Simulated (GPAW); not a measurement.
Input of a GPAW 26.7.0 run:

The input run.py:

```python
from ase import Atoms
from ase.filters import FrechetCellFilter
from ase.io import write
from ase.optimize import BFGS
from ase.units import GPa
from gpaw import GPAW, PW, setup_paths

setup_paths.insert(0, '.')

atoms = Atoms(['Ni', 'Ni', 'Ni', 'Al'],
              cell=[[3.5230547267, 0.0, 0.0],
                    [0.0, 3.5230547267, 0.0],
                    [0.0, 0.0, 3.5230547267]],
              scaled_positions=[[0.5, 0.5, 0.0],
                                [0.5, 0.0, 0.5],
                                [0.0, 0.5, 0.5],
                                [0.0, 0.0, 0.0]],
              pbc=True)
atoms.set_initial_magnetic_moments([1.0, 1.0, 1.0, 0.0])

calc = GPAW(mode=PW(600),
            xc='PBEsol',
            kpts={'size': (6, 6, 6), 'gamma': True},
            occupations={'name': 'fermi-dirac', 'width': 0.05},
            nbands=45,
            convergence={'density': 1e-05, 'forces': 0.0001},
            maxiter=150,
            txt='gpaw.txt')
atoms.calc = calc
opt = BFGS(FrechetCellFilter(atoms, scalar_pressure=10 * GPa), trajectory='relax.traj', logfile='-')
done = opt.run(fmax=0.02, steps=60)
calc.write('gs.gpw')
write('result.traj', atoms)
print('Converged:', done)
print('Cell:', atoms.cell.cellpar().round(4))
print('Volume:', round(atoms.get_volume(), 4))
print(atoms.get_scaled_positions().round(5))
```

Potentials or basis: PAW data sets generated in the run's folder for this functional, pw.

Command:

```console
$ gpaw-setup -f PBEsol Al Ni
$ OMP_NUM_THREADS=1 python run.py
```

Q: Estimate the net moment.

A: 0.63 μB per cell.

Q: Estimate the site moments.

A: Ni +0.23; Al -0.01 μB.

Q: What does it give for the relaxed cell?

A: a = 3.480 Å, b = 3.480 Å, c = 3.480 Å, α = 90.00°, β = 90.00°, γ = 90.00°.

Q: Estimate the band gap on the k mesh.

A: None (metal or under the smearing width).

The path:
```tsv
step	energy change (eV)	largest force (eV/Å)	pressure (GPa)	volume (Å³)
1	0.0000	0.0000	1.39	43.73
2	0.0036	0.0000	2.75	43.45
3	0.0598	0.0000	10.36	42.07
4	0.0558	0.0000	9.98	42.13
```

Caveat: each step starts from the last one's moments, so a moment once lost doesn't come back; the stock nickel data set gives pressures a few GPa off other programs; the real-space grid changes only in steps as the cell moves.

Cost: the PBEsol cell relaxation behind this (4 atoms in its input) took 2.8 min on one thread of Arm Neoverse V2. The host was shared with other jobs, which can slow a run.
